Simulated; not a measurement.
**One structure, 3 elements: TiO2, ZrO2, HfO2**

Plane-wave DFT with scalar-relativistic PAW potentials, cutoff 420 eV, Γ-centred meshes chosen by cell and gap, Gaussian smearing with energies taken to zero width. Every cell was relaxed (cell and atoms) in a run of its own, within the symmetry of its start. Functional: PBEsol.

All members share space group P4_2/mnm and the same sites; only the element on one set of sites changes (Ti, Zr, Hf). Members needn't be the stable form of their composition. Energies over the elements, where given, are against the elements' standard states in the same functional (H₂, N₂, O₂ and halogens uncorrected, Hg as a solid). The first member:

Space group P4_2/mnm (No. 136). a = 4.591 Å, b = 4.591 Å, c = 2.939 Å, α = 90.00°, β = 90.00°, γ = 90.00°
```
atom site symmetry x y z
  Ti    2b m.mm  0.5000  0.5000  0.0000
   O    4g m.2m  0.6956  0.6956  0.5000
```

| compound | V (Å³/atom) | a (Å) | c (Å) | gap on mesh (eV) | energy over elements (eV/atom) |
| --- | --- | --- | --- | --- | --- |
| TiO2 | 10.33 | 4.591 | 2.939 | 1.87 | -3.114 |
| HfO2 | 12.48 | 4.830 | 3.210 | 3.89 | -3.508 |

Problem. Predict the member with Zr.

Solution. V (Å³/atom) 12.71, a (Å) 4.851, c (Å) 3.240, gap on mesh (eV) 3.59, energy over elements (eV/atom) -3.448. Interpolating linearly in period between Ti and Hf would give 11.40 Å³/atom (10.3 % too small) and a gap of 2.88 eV, with -3.311 eV/atom over the elements. Over the whole series the volume has no steady trend down the group (least for Ti); the gap widens; binding against the elements strengthens. Hf is no larger than Zr here (12.48 against 12.71 Å³/atom), as one expects from the lanthanide contraction and relativistic shrinking of 6s.

Spin-orbit coupling is left out, which matters for the bands of heavy elements.

Run times: 7 timed runs behind this (inputs of 2 to 6 atoms) needed 1.2 to 17 s of wall time each (median 8.1 s), on 1 to 4 threads of various AMD EPYC, Arm Neoverse and Intel Xeon processors (where recorded). Some hosts were shared, so the times are rough. The program was a development build.
